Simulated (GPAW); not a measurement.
The system is TiAs.

```xyz
4
Lattice="3.6802 0.0000 0.0000 -1.8401 3.1871 0.0000 0.0000 0.0000 6.0237" Properties=species:S:1:pos:R:3 pbc="T T T"
As    0.0000    2.1248    1.5059
As    1.8401    1.0624    4.5178
Ti    0.0000    0.0000    0.0000
Ti    0.0000    0.0000    3.0118
```

The cell is a database's computed one.

* Program: GPAW 26.7.0
* Task: relaxation of cell and atoms
* Functional: PBEsol
* Potentials or basis: PAW data sets generated in the run's folder for this functional
* Cutoff: 600 eV
* Basis: pw
* k mesh: 6 × 6 × 3
* Occupations: fermi-dirac, width 0.05 eV
* Spin: no spin polarisation

At the start: pressure -3.5 GPa; volume 17.66 Å³/atom.

Task: How do energy, volume and symmetry change on relaxing?

Result: Over 8 steps the energy falls by 4.4 meV/atom and the volume is 17.16 Å³/atom (-2.8 %); space group P6_3/mmc (No. 194, to 0.05 Å).

Step by step:
```
step  energy change (eV)  largest force (eV/Å)  pressure (GPa)  volume (Å³)
   1              0.0000                0.0000           -3.47        70.65
   2             -0.0049                0.0000           -2.99        70.36
   3             -0.0166                0.0000            0.12        68.63
   4             -0.0167                0.0000            0.02        68.68
   5             -0.0172                0.0000           -0.17        68.76
   6             -0.0177                0.0000           -0.31        68.81
   7             -0.0176                0.0001           -0.28        68.76
   8             -0.0175                0.0001           -0.11        68.66
```

Final structure:
```yaml
crystal:
  lattice:
    - [3.63024, 0.00000, 0.00000]
    - [-1.81512, 3.14388, 0.00000]
    - [0.00000, 0.00000, 6.01560]
  atoms:
    - { symbol: As, position: [0.33333, 0.66667, 0.25000] }
    - { symbol: As, position: [0.66667, 0.33333, 0.75000] }
    - { symbol: Ti, position: [0.00000, 0.00000, 0.00000] }
    - { symbol: Ti, position: [0.00000, 0.00000, 0.50000] }
```

Caveat: the real-space grid changes only in steps as the cell moves.

Cost: the PBEsol cell relaxation behind this (4 atoms in its input) took 5.5 min of wall time on one thread of Arm Neoverse N1. The host was shared with other jobs.
